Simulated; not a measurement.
# CuPd (Cmmm): a series of runs

One crystal, CuPd, is run at these levels: LDA; tasks: single point, equation of state.

Everything below comes from runs of the program. Logs are shortened: lines on timing, memory, paths and dates and some standing lists are left out, and cuts for length are marked.

### Step 1. The crystal as given

Symmetry: Cmmm, No. 65, orthorhombic system. The conventional cell has a = 3.035 Å, b = 4.394 Å, c = 4.188 Å, α = 90.00°, β = 90.00°, γ = 90.00°. Pd (site symmetry mmm) has 4 Cu at 2.59 Å and 4 Pd at 2.67 Å as nearest neighbours. Around Cu (site symmetry mmm) lie 4 Pd at 2.59 Å and 4 Cu at 2.67 Å.

The cell comes from a database or a generator and needn't be the stable form of this composition.

### Step 2. Single point, LDA, 13.12 Å³/atom (volume scaled by 0.94)

input.yaml

```yaml
crystal:
  lattice:
    - [1.4863524516, -2.1521212933, 0.0]
    - [1.4863524516, 2.1521212933, 0.0]
    - [0.0, 0.0, 4.1025056437]
  atoms:
    - { symbol: Pd, position: [0.5, 0.5, 0.5] }
    - { symbol: Cu, position: [0.0, 0.0, 0.0] }
hamiltonian:
  xc: lda
  pseudopotentials: { kind: paw }
kpoints:
  mp_grid: { grid: [11, 11, 7] }
scf:
  occupations: { method: fermi_dirac, width: 0.05 }
output:
  forces: true
  stress: true
  eigenvalues: true
```

Potentials or basis: built-in PAW.

Started as:

```console
dft run input.yaml --threads 2 --pin off --max-ram 5632MiB --backend cpu --events-out ev --progress --plain --runs-dir out
```

The program printed:

```text
Warning: RAYON_NUM_THREADS=2 ignored (pool sized by the plan → 2); use --threads N
Engine: dft, aarch64-unknown-linux-gnu
Pseudopotentials: kind: paw
Pseudopotential: Pd, paw, valence charge 18, recommended cutoff 420 eV (normal), Pd.paw
Pseudopotential: Cu, paw, valence charge 19, recommended cutoff 420 eV (normal), Cu.paw
Functional definition: SPW92
  exchange = slater_x
  correlation = pw_c
Crystal: 2 atoms, lattice volume = 26.246 Å³
Basis set: ecut = 420 eV, 503 PW (Γ)
Bands: 23, of which v1, the nominal top of the filled ones, is band 19 counted from 1 (18 counted from 0)
Symmetry: 8 space group operations
Space group: Cmmm (ITA 65), of the structure as read, at distance tolerance 3.0e-5 Å
k-points: 144 of 847
Non-local potential: Pd, projectors of the file, l = 0: 2, l = 1: 2, l = 2: 2, l = 3: 1
Non-local potential: Cu, projectors of the file, l = 0: 3, l = 1: 2, l = 2: 3, l = 3: 1
PAW form: soft (Blöchl's): semilocal exchange-correlation on the pseudo side does not see the compensation charge
PAW frozen core: Pd, regenerated for the run's functional, and the local potential with it (the file was generated under x = pbe(κ = 0.804, μ = 0.2195149727645171), c = pbe(β = 0.06672455060314922))
PAW frozen core: Cu, regenerated for the run's functional, and the local potential with it (the file was generated under x = pbe(κ = 0.804, μ = 0.2195149727645171), c = pbe(β = 0.06672455060314922))
PAW one-centre angular grid: Pd, 590 points (default); XC on 64 Gauss nodes
PAW one-centre angular grid: Cu, 590 points (default); XC on 64 Gauss nodes
Initial density: superposition of atomic densities (neutral atoms: chi_scale 0, normalization atom), corrected by the library's trained network
Initial wavefunctions: pseudopotential atomic-orbital guess
Functional: x = slater, c = lda
SCF iter   1: F=—  HF=-13400.323262 eV  |F-HF|=—  |Δ(HF+E_count)|=         —  Δρ=1.58e-2  dr2=5.36e-2  ethr=1.77e-3  ⟨swp⟩=5.7  Hψ=13567  notcnv=0
preconditioner: auto → none  [metal: Δε(μ)=0.017 eV  Ē_g=10.668 eV  σ=0.050 eV  W_gap=0.08  n_scr=6 (ndim 8)  ℏωp=33.2 eV  f_vac=0.000  D(μ)=1.28/eV (n_scr^D=8)  sad-step TF]
SCF iter   2: F=—  HF=-13400.315673 eV  |F-HF|=—  |Δ(HF+E_count)|=   7.59e-3  Δρ=9.02e-3  dr2=3.34e-2  ethr=1.45e-4  ⟨swp⟩=2.3  Hψ=6097  notcnv=0  defer=30
SCF iter   3: F=—  HF=-13400.310932 eV  |F-HF|=—  |Δ(HF+E_count)|=   4.74e-3  Δρ=2.11e-3  dr2=1.67e-3  ethr=9.03e-5  ⟨swp⟩=2.0  Hψ=3866  notcnv=0  defer=30
SCF iter   4: F=—  HF=-13400.310596 eV  |F-HF|=—  |Δ(HF+E_count)|=   3.37e-4  Δρ=6.35e-4  dr2=1.14e-4  ethr=4.52e-6  ⟨swp⟩=1.5  Hψ=3588  notcnv=0  defer=30
SCF iter   5: F=—  HF=-13400.310578 eV  |F-HF|=—  |Δ(HF+E_count)|=   1.73e-5  Δρ=1.64e-4  dr2=2.45e-6  ethr=3.09e-7  ⟨swp⟩=2.2  Hψ=4763  notcnv=0  defer=30
SCF iter   6: F=—  HF=-13400.310576 eV  |F-HF|=—  |Δ(HF+E_count)|=   2.74e-6  Δρ=2.57e-5  dr2=7.98e-8  ethr=2.70e-10  ⟨swp⟩=4.0  Hψ=14659  notcnv=0
SCF iter   7: F=-13400.310576 eV  HF=-13400.310576 eV  |F-HF|=3.26e-10  |Δ(HF+E_count)|=   1.52e-8  Δρ=2.13e-6  dr2=4.48e-10  ethr=2.16e-10  ⟨swp⟩=4.0  Hψ=9744  notcnv=0
SCF 1 converged in 7 iterations: F = -13400.310576 eV  dr2 = 4.48e-10
SCF converged after 7 iterations
Free energy (F): -13400.310576 eV
Harris-Foulkes:  -13400.310576 eV  (|F-HF|=3.26e-10)
Internal energy: -13400.300730 eV  (E = F + TS)
E sigma→0 (E₀):  -13400.305653 eV
Entropy (-TS):   -0.009846 eV (-4.923 meV/atom)
Fermi energy:    18.165648 eV
--- Per-component energies (eV) ---
  E_band       = -483.439482
  E_kinetic    = 815.726257
  E_local      = -5848.279970  (includes V_loc(G=0)·N_el)
  E_nonlocal   = 619.663948
  E_hartree    = 2522.586526
  E_xc         = -257.056848
  E_vxc        = -327.250282  (∫ρ·V_xc dr)
  E_paw        = -5218.514026  (= ΣΔE_a)
  E_vpaw       = -788.471719  (= ΣTr[D̂ρ^β])
  E_aug_tail   = 0.000398  (compensation charges beyond the density's cutoff)
  E_ewald      = -6035.557408
  E_core_change = 1.130394  (= ΣΔE_core)
  E_smearing   = -0.009846  (= −TS)
  E_closure    = 0.000000  (closes the sum)
  Σ components = -13400.310576   (vs F -13400.310576, Δ=0.00e0)
--- Forces (eV/Å), atoms counted from 1 ---
  atom   1  Pd     0.00000000    -0.00000000     0.00000000
  atom   2  Cu    -0.00000000     0.00000000     0.00000000
  max |Σ_I F_I| component: 2.52e-29 eV/Å
--- Stress (GPa, compression-positive) ---
       -4.556211       0.000000      -0.000000
        0.000000      -4.787496       0.000000
       -0.000000       0.000000      -4.408485
  P = ⅓ Tr σ = -4.5841 GPa (-45.841 kbar)
--- Band table (eV; the first three rows and the last of 144) ---
  k-point 0: bands = ["-92.9205", "-65.7619", "-50.7581", "-50.7364", "-50.6891", "-31.5131", "-31.4081", "-31.3095", "10.0124", "13.0002", "14.2065", "15.2561", "15.4605", "15.7292", "16.6107", "16.6190", "17.1233", "17.4767", "18.2276", "19.1474", "25.3493", "33.8428", "34.9832"]
  k-point 1: bands = ["-92.9205", "-65.7619", "-50.7580", "-50.7363", "-50.6891", "-31.5139", "-31.4082", "-31.3095", "10.2244", "13.0169", "14.2396", "15.3713", "15.4804", "15.6883", "16.5616", "16.6151", "17.0561", "17.4677", "18.0447", "18.2673", "26.5574", "34.0767", "35.3923"]
  k-point 2: bands = ["-92.9205", "-65.7620", "-50.7577", "-50.7363", "-50.6892", "-31.5155", "-31.4084", "-31.3095", "10.8333", "12.9797", "14.3217", "15.5109", "15.5889", "15.7013", "16.4037", "16.6062", "16.7784", "16.9190", "17.4476", "17.5676", "29.0968", "34.7446", "36.5294"]
  k-point 143: bands = ["-92.9138", "-65.6908", "-50.7592", "-50.7502", "-50.7451", "-31.7795", "-31.5947", "-31.4423", "13.1305", "13.7175", "14.7182", "15.1871", "15.4441", "16.2070", "16.2579", "16.7658", "17.0737", "18.6759", "21.3614", "22.7001", "24.4607", "27.2429", "30.0378"]
```

Run time: 2.9 s. Hardware: 2 threads of Arm Neoverse V1, shared host; peak memory 0.35 GiB.

What came out:

```
Free energy            : -13400.3106 eV
Pressure               : -4.6 GPa
Band gap on the k mesh : none (metal or under the smearing width)
```

Caveat: the PAW data sets come from PBE, with cores solved anew for the run's functional, which leaves a small shift of forces and pressure.

### Step 3. Single point, LDA, 13.40 Å³/atom (volume scaled by 0.96)

Edit input.yaml of step 2 so:

```diff
@@ -2,5 +2,5 @@
   lattice:
-    - [1.4863524516, -2.1521212933, 0.0]
-    - [1.4863524516, 2.1521212933, 0.0]
-    - [0.0, 0.0, 4.1025056437]
+    - [1.4968200672, -2.1672775764, 0.0]
+    - [1.4968200672, 2.1672775764, 0.0]
+    - [0.0, 0.0, 4.1313974804]
   atoms:
```

Potentials or basis: built-in PAW.

Started as:

```console
dft run input.yaml --threads 2 --pin off --max-ram 5632MiB --backend cpu --events-out ev --progress --plain --runs-dir out
```

Wall time 2.9 s (2 threads of Arm Neoverse V1, shared host); peak memory 0.36 GiB.

The run converged. Its results:

```
Free energy            : -13400.2883 eV
Pressure               : -8.1 GPa
Band gap on the k mesh : none (metal or under the smearing width)
```

Caveat: the PAW data sets come from PBE, with cores solved anew for the run's functional, which leaves a small shift of forces and pressure.

### Step 4. Single point, LDA, 13.68 Å³/atom (volume scaled by 0.98)

Edit input.yaml of step 3 so:

```diff
@@ -2,5 +2,5 @@
   lattice:
-    - [1.4968200672, -2.1672775764, 0.0]
-    - [1.4968200672, 2.1672775764, 0.0]
-    - [0.0, 0.0, 4.1313974804]
+    - [1.5071432905, -2.1822247906, 0.0]
+    - [1.5071432905, 2.1822247906, 0.0]
+    - [0.0, 0.0, 4.1598907772]
   atoms:
```

Started as:

```console
dft run input.yaml --threads 2 --pin off --max-ram 5632MiB --backend cpu --events-out ev --progress --plain --runs-dir out
```

Wall time 2.9 s (2 threads of Arm Neoverse V1, shared host); peak memory 0.36 GiB.

It converged, with:

```
Free energy            : -13400.2547 eV
Pressure               : -11.2 GPa
Band gap on the k mesh : none (metal or under the smearing width)
```

Caveat: the PAW data sets come from PBE, with cores solved anew for the run's functional, which leaves a small shift of forces and pressure.

### Step 5. Single point, LDA, 13.96 Å³/atom

Edit input.yaml of step 4 so:

```diff
@@ -2,5 +2,5 @@
   lattice:
-    - [1.5071432905, -2.1822247906, 0.0]
-    - [1.5071432905, 2.1822247906, 0.0]
-    - [0.0, 0.0, 4.1598907772]
+    - [1.517327, -2.19697, 0.0]
+    - [1.517327, 2.19697, 0.0]
+    - [0.0, 0.0, 4.187999]
   atoms:
```

Started as:

```console
dft run input.yaml --threads 2 --pin off --max-ram 5632MiB --backend cpu --events-out ev --progress --plain --runs-dir out
```

It took 3 s on 2 threads of Arm Neoverse V1, shared host; peak memory 0.36 GiB.

Results (log left out):

| Quantity | Value |
| --- | --- |
| Free energy | -13400.2111 eV |
| Pressure | -13.8 GPa |
| Band gap on the k mesh | none (metal or under the smearing width) |

Caveat: the PAW data sets come from PBE, with cores solved anew for the run's functional, which leaves a small shift of forces and pressure.

### Step 6. Single point, LDA, 14.24 Å³/atom (volume scaled by 1.02)

Edit input.yaml of step 5 so:

```diff
@@ -2,5 +2,5 @@
   lattice:
-    - [1.517327, -2.19697, 0.0]
-    - [1.517327, 2.19697, 0.0]
-    - [0.0, 0.0, 4.187999]
+    - [1.527375816, -2.2115198942, 0.0]
+    - [1.527375816, 2.2115198942, 0.0]
+    - [0.0, 0.0, 4.215734901]
   atoms:
@@ -19 +19,5 @@
   eigenvalues: true
+  write_density: true
+  write_potential: true
+  elf: true
+  volumetric_format: npy
```

Potentials or basis: built-in PAW.

Started as:

```console
dft run input.yaml --threads 2 --pin off --max-ram 5632MiB --backend cpu --events-out ev --progress --plain --runs-dir out
```

Wall time 4.3 s (2 threads of Arm Neoverse V1, shared host); peak memory 0.36 GiB.

Results (log left out):

```yaml
Free_energy: -13400.1587 eV
Pressure: -16.1 GPa
Band_gap_on_the_k_mesh: none (metal or under the smearing width)
```

Caveat: the PAW data sets come from PBE, with cores solved anew for the run's functional, which leaves a small shift of forces and pressure.

### Step 7. Single point, LDA, 14.52 Å³/atom (volume scaled by 1.04)

input.yaml

```yaml
crystal:
  lattice:
    - [1.5372941187, -2.2258808154, 0.0]
    - [1.5372941187, 2.2258808154, 0.0]
    - [0.0, 0.0, 4.24311057]
  atoms:
    - { symbol: Pd, position: [0.5, 0.5, 0.5] }
    - { symbol: Cu, position: [0.0, 0.0, 0.0] }
hamiltonian:
  xc: lda
  pseudopotentials: { kind: paw }
kpoints:
  mp_grid: { grid: [11, 11, 7] }
scf:
  occupations: { method: fermi_dirac, width: 0.05 }
output:
  forces: true
  stress: true
  eigenvalues: true
```

Started as:

```console
dft run input.yaml --threads 2 --pin off --max-ram 5632MiB --backend cpu --events-out ev --progress --plain --runs-dir out
```

Wall time 3.1 s (2 threads of Arm Neoverse V1, shared host); peak memory 0.36 GiB.

It converged, with:

| Quantity | Value |
| --- | --- |
| Free energy | -13400.0989 eV |
| Pressure | -18.2 GPa |
| Band gap on the k mesh | none (metal or under the smearing width) |

Caveat: the PAW data sets come from PBE, with cores solved anew for the run's functional, which leaves a small shift of forces and pressure.

### Step 8. Single point, LDA, 14.80 Å³/atom (volume scaled by 1.06)

Edit input.yaml of step 7 so:

```diff
@@ -2,5 +2,5 @@
   lattice:
-    - [1.5372941187, -2.2258808154, 0.0]
-    - [1.5372941187, 2.2258808154, 0.0]
-    - [0.0, 0.0, 4.24311057]
+    - [1.547086065, -2.2400587825, 0.0]
+    - [1.547086065, 2.2400587825, 0.0]
+    - [0.0, 0.0, 4.2701374807]
   atoms:
@@ -19 +19,5 @@
   eigenvalues: true
+  write_density: true
+  write_potential: true
+  elf: true
+  volumetric_format: npy
```

Started as:

```console
dft run input.yaml --threads 2 --pin off --max-ram 5632MiB --backend cpu --events-out ev --progress --plain --runs-dir out
```

Wall time 4.3 s (2 threads of Arm Neoverse V1, shared host); peak memory 0.37 GiB.

The run converged. Its results:

```yaml
Free_energy: -13400.0325 eV
Pressure: -19.9 GPa
Band_gap_on_the_k_mesh: none (metal or under the smearing width)
```

Caveat: the PAW data sets come from PBE, with cores solved anew for the run's functional, which leaves a small shift of forces and pressure.

### Step 9. Equation of state, LDA

Potentials or basis: built-in PAW.

No new run: the results of the series are fitted here.

Results:

```yaml
Equilibrium_volume: "12.81 Å³/atom (rough: see the caveat)"
Bulk_modulus_at_fixed_shape_and_positions: 201 GPa (rough)
```

Energy against volume, from the lowest point:
```tsv
volume (Å³/atom)	energy (meV/atom)
13.123	0.00
13.402	11.11
13.682	27.95
13.961	49.76
14.240	75.92
14.519	105.84
14.798	139.04
```

Caveat: the minimum lies near or beyond the end of the volumes run; the cell was scaled at fixed shape and fractional positions, which overstates the stiffness of a crystal with free parameters, most of all of layers and chains.
